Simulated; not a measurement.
## Te2Mo: the effect of functional

Slab: Te2Mo, a slab with vacuum.

```
Te Mo
1.0
     3.56023    0.00000    0.00000
    -1.78012    3.08325    0.00000
     0.00000    0.00000   17.52406
Te Mo
2 1
Direct
  0.33333 0.66667 0.10214
  0.33333 0.66667 0.89786
  0.00000 0.00000 0.00000
```

Alike in all runs:

```yaml
Program: an electronic-structure code
Task: band structure
Potentials_or_basis: all-electron LAPW, scalar-relativistic
Cutoff: 239 eV (chosen from the basis error)
Basis_error_allowed: 0.002 eV/atom
k_mesh: 9 × 9 × 2
Occupations: fermi-dirac, width 0.05 eV
Spin: no spin polarisation
```

```tsv
functional	gap on the mesh (eV)	largest force (eV/Å)
LDA	?	?
PBEsol	1.05	0.17
r2SCAN	1.12	0.01
```

What does the run with functional LDA give?

gap on the mesh 1.04 eV; largest force 0.42 eV/Å.

Caveats: spin-orbit coupling is left out, which moves the levels of the heavy elements.

Wall times with 3 atoms in the input: LDA band structure, 70 s; PBEsol band structure, 71 s; r2SCAN band structure, 83 s. They ran on 2 threads of Arm Neoverse V1. Each time covers all that its run computed. The hosts were shared with other jobs. The program was a development build.
